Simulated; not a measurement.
H4BrN, a database entry at a rescaled volume

```
CELL_PARAMETERS angstrom
3.97984 0.00000 0.00000
0.00000 3.97984 0.00000
0.00000 0.00000 3.97984
ATOMIC_POSITIONS crystal
N 0.00000 0.00000 0.00000
Br 0.50000 0.50000 0.50000
H 0.14800 0.14800 0.14800
H 0.14800 0.85200 0.85200
H 0.85200 0.85200 0.14800
H 0.85200 0.14800 0.85200
```

Level: PBE, no spin polarisation; 420 eV; 7×7×7 Γ-centred mesh; cold occupations (width 0.1358 eV); the program, fixed geometry.

Problem. Is there a gap, and of what kind?

Solution. The gap is 4.29 eV, indirect (the least direct gap found is 4.38 eV).

Problem. Is the cell too large or too small?

Solution. The pressure is 4.4 GPa (compression positive), so with the atoms held at these fractions the cell would first expand; the forces are large, so a full relaxation may end otherwise.

Problem. Which orbitals make up the band edges?

Solution. Within 0.7 eV of the edges, the states project mainly on Br p (96 %) below the gap and on H s (54 %) and N s (25 %) above it.

Problem. Which atom feels the largest force, and which way?

Solution. The largest is on H4 (and as large on other atoms): 0.81 eV/Å, components (0.47, -0.47, -0.47). It makes 180° with the line to a nearest neighbour, N1 at 1.02 Å, pointing away from it.

Origin: a database entry at a rescaled volume.

Run time: the run behind this (6 atoms in its input) needed 59 s (wall time) on one thread (processor not recorded). The program was a development build.
